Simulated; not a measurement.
## 17O fingerprints of the forms of Mg2SnO4

Level of theory: DFT, PBE, plane waves and PAW, scalar-relativistic, 420 eV cutoff. Q(17O) = -25.58 mb, I = 5/2. The cells come from the Materials Project (computed, not necessarily observed phases), with the atoms as given or relaxed (PBE, cell held). Calculated pressures reach 4 GPa in size in them. Spin–orbit coupling is left out.

**Question.** Rank the structures by their largest 17O |C_Q|, smallest first.
A. Pbam, 14 atoms in the cell run; O sites: (1) 1 Sn at 2.06 Å, 4 Mg at 2.08–2.27 Å. (2) 2 Mg at 2.01–2.20 Å, 2 Sn at 2.09 Å; also 1 Mg at 3.15 Å.
B. Fd-3m, 14 atoms in the cell run; O site: 1 Sn at 2.00 Å, 3 Mg at 2.10 Å

**Answer.** A (3.36 MHz), B (6.25 MHz).

Time and hardware: of two timed runs behind this, the shorter took 5.9 s of wall time and the longer 2.1 min, on one thread of Intel Xeon 6975P-C (Granite Rapids) or Intel Xeon Platinum 8488C (Sapphire Rapids). Shared hosts; development build.
